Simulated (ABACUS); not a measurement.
Runs of ABACUS 3.10.1 on HfRu. Symmetry: Pm-3m, No. 221, cubic system. The conventional cell has a = 3.233 Å, b = 3.233 Å, c = 3.233 Å, α = 90.00°, β = 90.00°, γ = 90.00°. Around Hf (site symmetry m-3m) lie 8 Ru at 2.80 Å. Ru (site symmetry m-3m) has 8 Hf at 2.80 Å as nearest neighbours. 

```csv
task,potentials or basis,cell,gap on the mesh (eV),pressure (GPa),V0 of scaled cells (Å³/atom),B0 (GPa)
single point,"PseudoDojo NC SR 0.4.1 PBE standard, TZDP LCAO (the cutoffs set its grid)",as given,none,(a),-,-
equation of state,"PseudoDojo NC SR 0.4.1 PBE standard, TZDP LCAO (the cutoffs set its grid)",as given,-,-,17.16,198
single point,"PseudoDojo NC SR 0.4.1 PBE standard, DZP LCAO (the cutoffs set its grid)","atoms moved at random, drawn with an rms of 0.05 Å",none,3.6,-,-
single point,"PseudoDojo NC SR 0.4.1 PBE standard, DZP LCAO (the cutoffs set its grid)",as given,none,3.3,-,-
equation of state,"PseudoDojo NC SR 0.4.1 PBE standard, DZP LCAO (the cutoffs set its grid)",as given,-,-,(b),197
```

Alike in all rows: level PBE; no spin polarisation; k mesh 8 × 8 × 8; cutoff (eV) 1361; smearing fermi-dirac 0.05 eV.

Fill in the values left out.

(a) 3.1; (b) 17.18.

Caveats: the atomic orbitals were generated for these runs and aren't a published set; the basis of atomic orbitals isn't converged, which shifts pressures, moduli and gaps.

A k mesh can miss the band edges, and the runs leave out spin-orbit coupling on Hf, Ru.

A gap of «none» marks a metal or a gap under the smearing width.

Wall-clock times with 2 atoms in the input: PBE single point (3 runs), 6.6 to 13 s each; PBE equation of state (2 runs), 48 to 75 s each. They ran on 4 MPI ranks of Intel Xeon Platinum 8581C (Emerald Rapids). Launch command: `OMP_NUM_THREADS=1 mpirun -np 4 abacus > log`. The times give a sense of scale, and aren't a controlled comparison. The hosts were shared, so the times are rough.
